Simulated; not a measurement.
**V under changes of volume**

One of the cells (13.891 Å³/atom); the others are scaled copies at fixed shape and fractional positions:

```xyz
1
Lattice="-1.5144 1.5144 1.5144 1.5144 -1.5144 1.5144 1.5144 1.5144 -1.5144" Properties=species:S:1:pos:R:3 pbc="T T T"
V     0.0000    0.0000    0.0000
```

| Quantity | Value |
| --- | --- |
| Program | unnamed code |
| Functional | r2SCAN |
| Potentials or basis | all-electron LAPW, scalar-relativistic |
| Cutoff | 258 eV (chosen from the basis error) |
| Basis error allowed | 0.001 eV/atom |
| k mesh | 12 × 12 × 12 |
| Occupations | fermi-dirac, width 0.05 eV |
| Spin | collinear spin, ferromagnetic start |
| Starting moments | [2.0] μB |

| volume (Å³/atom) | energy over the lowest point (meV/atom) | pressure (GPa) | moment (μB per cell) |
| --- | --- | --- | --- |
| 13.058 | 4.60 | 4.3 | 0.45 |
| 13.336 | 0.00 | 0.3 | 0.50 |
| 13.613 | 2.40 | -3.3 | 0.53 |
| 13.891 | 10.98 | -6.7 | 0.55 |
| 14.169 | 25.10 | -9.7 | 0.57 |
| 14.447 | ? | ? | ? |
| 14.725 | 67.83 | -14.8 | 0.61 |

What does the run at 14.447 Å³/atom give?

Energy over the lowest point 44.19 meV/atom; pressure -12.4 GPa; moment 0.59 μB per cell.

Worked out: A Birch-Murnaghan fit of order 3 (a polynomial in V^(-2/3)) to the other rows has its minimum at 13.38 Å³/atom with B0 = V·E''(V) = 190 GPa and B' = 4.4. It gives 44.24 meV/atom at 14.447 Å³/atom, against the run's 44.19, and -dE/dV = -12.4 GPa, against -12.4. A parabola through the other rows of the moment, of slope 0.0567 μB per Å³/atom there, gives 0.59 μB, against the run's 0.59.

Energies are extrapolated to zero smearing.

Timing: 7 timed runs behind this (r2SCAN single point) needed 36 to 41 s of wall time each (median 40 s), on 2 threads of Intel Xeon at 2.5 GHz (Skylake/Cascade Lake). Launch command: `dft run input.yaml --threads 2 --pin off --max-ram 6144MiB --backend cpu --events-out ev --progress --plain --runs-dir out`. The hosts were shared with other jobs. The program was a development build.
